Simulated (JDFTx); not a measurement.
# AlP (F-43m) in JDFTx: reference runs

Reference runs on AlP: the cell as given.

Program: JDFTx 1.7.0 (patched build). These are calculated values, not measurements. Logs are shortened: lines on timing, memory, paths and dates and some standing lists are left out, and cuts for length are marked. The log counts tension as positive stress, the text compression.

**What was measured.**

From a printed reference work, data compilation, for a bulk crystal of AlP at 4.2 K: band gap 2.505 eV (indirect).

The runs below are set against these values where they give the same quantity.

## 1. The crystal as given

Symmetry: F-43m, No. 216, cubic system. Conventional cell: a = 5.451 Å, b = 5.451 Å, c = 5.451 Å, α = 90.00°, β = 90.00°, γ = 90.00°. Around P (site symmetry -43m) lie 4 Al at 2.36 Å. Al (site symmetry -43m) has 4 P at 2.36 Å as nearest neighbours.

## 2. Single point, PBEsol

Contents of AlP.in:

```
lattice \
    0.0000000000     5.1504485527     5.1504485527 \
    5.1504485527     0.0000000000     5.1504485527 \
    5.1504485527     5.1504485527     0.0000000000
coords-type Lattice
ion P      0.7500000000     0.7500000000     0.7500000000 1
ion Al     0.0000000000     0.0000000000     0.0000000000 1

ion-species pseudo/P.upf
ion-species pseudo/Al.upf
elec-cutoff 22 176
elec-ex-corr gga-PBEsol
kpoint-folding 8 8 8
elec-smearing Fermi 0.0018374661
elec-n-bands 9
electronic-SCF nIterations 100 energyDiffThreshold 1e-09
electronic-minimize nIterations 30 energyDiffThreshold 1e-7
converge-empty-states yes
forces-output-coords Cartesian

dump-name run.$VAR
dump End Ecomponents EigStats BandEigs Kpoints Forces Stress
```

Potentials or basis: PseudoDojo-SR-PBEsol-0.4.1-standard with smoothed tails.

Launch:

```sh
$ jdftx -c 1 -i AlP.in -o AlP.out
```

The log of the run:

```text
*************** JDFTx 1.7.0 (patched build) ***************

Input parsed successfully to the following command list (including defaults):
[... the input with its defaults ...]

---------- Setting up symmetries ----------

Found 48 point-group symmetries of the bravais lattice
Found 24 space-group symmetries with basis
Applied RMS atom displacement 0 bohrs to make symmetries exact.

---------- Initializing the Grid ----------
R =
[            0      5.15045      5.15045  ]
[      5.15045            0      5.15045  ]
[      5.15045      5.15045            0  ]
unit cell volume = 273.253
G =
[  -0.609965   0.609965   0.609965  ]
[   0.609965  -0.609965   0.609965  ]
[   0.609965   0.609965  -0.609965  ]
Minimum fftbox size, Smin = [  44  44  44  ]
Chosen fftbox size, S = [  48  48  48  ]

---------- Initializing tighter grid for wavefunction operations ----------
R =
[            0      5.15045      5.15045  ]
[      5.15045            0      5.15045  ]
[      5.15045      5.15045            0  ]
unit cell volume = 273.253
G =
[  -0.609965   0.609965   0.609965  ]
[   0.609965  -0.609965   0.609965  ]
[   0.609965   0.609965  -0.609965  ]
Minimum fftbox size, Smin = [  32  32  32  ]
Chosen fftbox size, S = [  32  32  32  ]

---------- Exchange Correlation functional ----------
Initalized PBEsol GGA exchange.
Initalized PBEsol GGA correlation.

---------- Setting up pseudopotentials ----------
Width of ionic core gaussian charges (only for fluid interactions / plotting) set to 0

Reading pseudopotential file 'pseudo/P.upf':
  'P' pseudopotential, 'PBESOL' functional
  Generated using ONCVPSP code by D. R. Hamann
  5 valence electrons, 2 orbitals, 6 projectors, 1001 radial grid points, with lMax = 2
    3S    l: 0   occupation:  2.0   eigenvalue: -0.511448
    3P    l: 1   occupation:  3.0   eigenvalue: -0.201377
  Core radius for overlap checks: 1.66 bohrs.

Reading pseudopotential file 'pseudo/Al.upf':
  'Al' pseudopotential, 'PBESOL' functional
  Generated using ONCVPSP code by D. R. Hamann
  3 valence electrons, 2 orbitals, 6 projectors, 1001 radial grid points, with lMax = 2
    3S    l: 0   occupation:  2.0   eigenvalue: -0.283523
    3P    l: 1   occupation:  1.0   eigenvalue: -0.098840
  Core radius for overlap checks: 1.74 bohrs.

Initialized 2 species with 2 total atoms.

Folded 1 k-points by 8x8x8 to 512 k-points.

---------- Setting up k-points, bands, fillings ----------
Adding inversion symmetry to k-mesh for non-inversion-symmetric unit cell.
Reduced to 29 k-points under symmetry.
Computing the number of bands and number of electrons
Calculating initial fillings.
nElectrons:   8.000000   nBands: 9   nStates: 29

----- Setting up reduced wavefunction bases (one per k-point) -----
average nbasis = 1347.396 , ideal nbasis = 1346.769

---------- Setting up ewald sum ----------
Optimum gaussian width for ewald sums = 2.339245 bohr.
Real space sum over 1331 unit cells with max indices [  5  5  5  ]
Reciprocal space sum over 2197 terms with max indices [  6  6  6  ]

---------- Allocating electronic variables ----------
Initializing wave functions:  linear combination of atomic orbitals
Note: number of bands (9) exceeds available atomic orbitals (8)
P pseudo-atom occupations:   s ( 2 )  p ( 3 )
Al pseudo-atom occupations:   s ( 2 )  p ( 1 )
	FillingsUpdate:  mu: +0.259322246  nElectrons: 8.000000
LCAOMinimize: Iter:   0  F: -8.6874540782871499  |grad|_K:  4.495e-03  alpha:  1.000e+00
	FillingsUpdate:  mu: +0.248470562  nElectrons: 8.000000
LCAOMinimize: Iter:   1  F: -8.7000057146145195  |grad|_K:  1.057e-04  alpha:  5.038e-01  linmin: -5.776e-01  cgtest:  9.429e-01
LCAOMinimize: Encountered beta<0, resetting CG.
[... 4 lines of inner loops ...]
LCAOMinimize: Encountered beta<0, resetting CG.
	FillingsUpdate:  mu: +0.248203672  nElectrons: 8.000000
LCAOMinimize: Iter:   4  F: -8.7000125398727377  |grad|_K:  6.055e-08  alpha:  6.569e-01  linmin: -3.976e-04  cgtest:  7.857e-04
LCAOMinimize: Converged (|Delta F|<1.000000e-06 for 2 iters).

-------- Electronic minimization -----------
Will mix electronic density at each iteration.
	FillingsUpdate:  mu: +0.248203672  nElectrons: 8.000000
	FillingsUpdate:  mu: +0.208659842  nElectrons: 8.000000
SCF: Cycle:  0   F: -8.752119913253093   dF: -5.211e-02   |Residual|: 5.484e-02   |deigs|: 1.269e-01
	FillingsUpdate:  mu: +0.208329540  nElectrons: 8.000000
SCF: Cycle:  1   F: -8.753581110019699   dF: -1.461e-03   |Residual|: 3.120e-02   |deigs|: 1.053e-02
	FillingsUpdate:  mu: +0.210516882  nElectrons: 8.000000
SCF: Cycle:  2   F: -8.753871890982095   dF: -2.908e-04   |Residual|: 4.244e-03   |deigs|: 4.294e-03
	FillingsUpdate:  mu: +0.210770087  nElectrons: 8.000000
SCF: Cycle:  3   F: -8.753887758145705   dF: -1.587e-05   |Residual|: 1.954e-03   |deigs|: 1.042e-03
	FillingsUpdate:  mu: +0.211188953  nElectrons: 8.000000
SCF: Cycle:  4   F: -8.753890094345874   dF: -2.336e-06   |Residual|: 6.927e-04   |deigs|: 4.966e-04
	FillingsUpdate:  mu: +0.211214745  nElectrons: 8.000000
SCF: Cycle:  5   F: -8.753890464483343   dF: -3.701e-07   |Residual|: 8.573e-05   |deigs|: 2.874e-04
	FillingsUpdate:  mu: +0.211216116  nElectrons: 8.000000
SCF: Cycle:  6   F: -8.753890569467888   dF: -1.050e-07   |Residual|: 2.731e-05   |deigs|: 2.532e-04
	FillingsUpdate:  mu: +0.211212913  nElectrons: 8.000000
SCF: Cycle:  7   F: -8.753890619784261   dF: -5.032e-08   |Residual|: 2.513e-05   |deigs|: 2.715e-04
	FillingsUpdate:  mu: +0.211216893  nElectrons: 8.000000
SCF: Cycle:  8   F: -8.753890632238448   dF: -1.245e-08   |Residual|: 3.242e-06   |deigs|: 2.681e-04
	FillingsUpdate:  mu: +0.211216856  nElectrons: 8.000000
SCF: Cycle:  9   F: -8.753890640102922   dF: -7.864e-09   |Residual|: 1.686e-06   |deigs|: 6.856e-04
	FillingsUpdate:  mu: +0.211216988  nElectrons: 8.000000
SCF: Cycle: 10   F: -8.753890641419042   dF: -1.316e-09   |Residual|: 1.220e-06   |deigs|: 3.493e-04
	FillingsUpdate:  mu: +0.211216857  nElectrons: 8.000000
SCF: Cycle: 11   F: -8.753890642288416   dF: -8.694e-10   |Residual|: 8.106e-07   |deigs|: 6.411e-04
	FillingsUpdate:  mu: +0.211216957  nElectrons: 8.000000
SCF: Cycle: 12   F: -8.753890642465626   dF: -1.772e-10   |Residual|: 1.686e-07   |deigs|: 3.384e-04
SCF: Converged (|Delta E|<1.000000e-09 for 2 iters).

Setting wave functions to eigenvectors of Hamiltonian
Converging empty states (this may take a while):
EmptyStates: None of the convergence criteria satisfied.
|deigs|: 1.070e-03

# Stress tensor in Cartesian coordinates [Eh/a0^3]:
[ -2.98049e-05            0            0  ]
[            0 -2.98049e-05            0  ]
[            0            0 -2.98049e-05  ]

# Ionic positions in lattice coordinates:
ion P   0.750000000000000   0.750000000000000   0.750000000000000 1
ion Al   0.000000000000000   0.000000000000000   0.000000000000000 1

# Forces in Cartesian coordinates:
force P   0.000000000000000   0.000000000000000   0.000000000000000 1
force Al   0.000000000000000   0.000000000000000  -0.000000000000000 1

# Energy components:
   Eewald =       -8.7343552595229070
       EH =        0.9047421644195640
     Eloc =       -3.1944097239047045
      Enl =        1.4813582597533936
      Exc =       -3.1301413116505281
 Exc_core =        0.5294184285090626
       KE =        3.3894968004631498
-------------------------------------
     Etot =       -8.7538906419329692
       TS =        0.0000000005326562
-------------------------------------
        F =       -8.7538906424656258

IonicMinimize: Iter:   0  F: -8.753890642465626  |grad|_K:       -nan
IonicMinimize: None of the convergence criteria satisfied after 0 iterations.

#--- Lowdin population analysis ---
# oxidation-state P -0.311
# oxidation-state Al +0.368

Dumping 'run.eigStats' ...
	eMin: -0.240163 at state 0 ( [ +0.000000 +0.000000 +0.000000 ] spin 0 )
	HOMO: +0.184659 at state 0 ( [ +0.000000 +0.000000 +0.000000 ] spin 0 )
	mu  : +0.211217
	LUMO: +0.237049 at state 20 ( [ +0.000000 +0.500000 +0.500000 ] spin 0 )
	eMax: +0.624547 at state 20 ( [ +0.000000 +0.500000 +0.500000 ] spin 0 )
	HOMO-LUMO gap: +0.052390
	Optical gap  : +0.118137 at state 0 ( [ +0.000000 +0.000000 +0.000000 ] spin 0 )
WARNING: the last solve of the electrons (or of bands or displaced states from it) ended unconverged.
Done!
[note: mu as printed may lie anywhere between the filled and the empty levels]
```

Wall time 12 s (1 thread of Intel Xeon 6975P-C (Granite Rapids), shared host); peak memory 0.07 GiB.

What came out:

| Quantity | Value |
| --- | --- |
| Free energy | -238.2055 eV |
| Pressure | 0.9 GPa |
| Band gap on the k mesh | 1.43 eV, indirect (least direct gap 3.21 eV) |
| Loewdin charges | P -0.31; Al +0.37 e |

Caveat: the empty levels aren't tightly converged.

## 3. Against experiment

Step 2. Measured gap of AlP: 2.505 eV (indirect; 4.2 K; a printed reference work, data compilation). This calculation gives 1.43 eV (-1.08 eV). The value is that of PBEsol on a finite k mesh, which can miss the band edges, without temperature or zero-point motion. Semilocal functionals fall short of measured gaps as a rule.
